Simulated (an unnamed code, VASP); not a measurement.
# Two plane-wave programs on Al2Ru

INCAR

```
PREC = Accurate ; ENCUT = 520
EDIFF = 1E-7 ; ISMEAR = 0
SIGMA = 0.1 ; LREAL = False
LASPH = True ; NELM = 100
ALGO = Normal ; ISIF = 2
LWAVE = False ; LCHARG = True
GGA = PE ; LELF = True
LVHAR = True ; NBANDS = 17
```

The input KPOINTS:

```
regular mesh
0
Gamma
  8 8 8
```

The input POSCAR:

```
Al2Ru
1.0
   -1.5604216200      1.5604216200      4.2218055900
    1.5604216200     -1.5604216200      4.2218055900
    1.5604216200      1.5604216200     -4.2218055900
Al Ru
2 1
Direct
    0.6592021900      0.6592021900      0.0000000000
    0.3407978100      0.3407978100      0.0000000000
    0.0000000000      0.0000000000      0.0000000000
```

Input for the unnamed code:

```yaml
crystal:
  lattice:
    - [-1.56042162, 1.56042162, 4.22180559]
    - [1.56042162, -1.56042162, 4.22180559]
    - [1.56042162, 1.56042162, -4.22180559]
  atoms:
    - { symbol: Al, position: [0.65920219, 0.65920219, 0.0] }
    - { symbol: Al, position: [0.34079781, 0.34079781, 0.0] }
    - { symbol: Ru, position: [0.0, 0.0, 0.0] }
basis:
  ecutwfc: 420
kpoints:
  mp_grid: { grid: [8, 8, 8] }
hamiltonian:
  xc: pbe
scf:
  occupations: { method: gaussian, width: 0.1 }
output:
  forces: true
  stress: true
  eigenvalues: true
```

The cell comes from a database or a generator and needn't be the stable form of this composition.

Alike in both runs: task single point; functional PBE; k mesh 8 × 8 × 8; occupations gaussian, width 0.1 eV; no spin polarisation.

```csv
,VASP,unnamed code
version,VASP 6.6.1,unnamed code
potentials or method,"VASP PAW PBE potentials, release 64 (Al, Ru_pv)","scalar-relativistic, plane waves, PAW"
plane-wave cutoff (eV),520,420
valence electrons in the cell,20,22
```

```csv
,VASP,unnamed code,unnamed code less VASP
gap on the k mesh at the Fermi level (eV),none,none,-
pressure (GPa),3.9,4.0,+0.06
largest component of the traceless stress (GPa),0.67,0.65,-0.013
rms of the force components (eV/Å),0.019,0.018,-0.0011
```

Atom by atom the forces differ by 0.001 eV/Å (rms over components). A gap of «none» marks a metal or a gap that the smearing closes. The functional is the same, so the differences come from potentials, cutoffs and numerics. The two sets of potentials don't hold the same shells in valence.

Cost of the runs:

- unnamed code: 1.6 s of wall time on 1 thread of an Arm Neoverse V2, started by `dft run input.yaml --threads 1 --pin off --max-ram 2560MiB --backend cpu --events-out ev --progress --plain --runs-dir out`.

Each time is that of a single run on a host shared with other jobs, which can slow it. A run may also have computed things that aren't shown. The unnamed code was a development build.
